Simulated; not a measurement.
Te2W, 3 atoms in the cell. The cell holds a slab with vacuum, 3 atoms: a = 3.561 Å, b = 3.561 Å, c = 17.382 Å, α = 90.00°, β = 90.00°, γ = 120.00°. 

```yaml
Program: an electronic-structure code
Task: single point
Functional: PBE
Potentials_or_basis: built-in PAW
Cutoff: "420 eV (not typed: the program's choice for these potentials)"
k_mesh: 9 × 9 × 2
Occupations: fermi-dirac, width 0.05 eV
Spin: no spin polarisation
```

Potentials or basis: built-in PAW.

Launch:

```sh
$ dft run input.yaml --threads 2 --pin off --max-ram 5120MiB --backend cpu --events-out ev --progress --plain --runs-dir out
```

Hardware: 2 threads of Intel(R) Xeon(R) Processor @ 2.70GHz (shared host).

Q: How long does it take, and how much memory?

A: Run time: 6.6 s on 2 threads of Intel(R) Xeon(R) Processor @ 2.70GHz (shared host), peak memory 0.47 GiB. Counts: scf iterations 7, plane waves 3677, k points 24, bands 28.
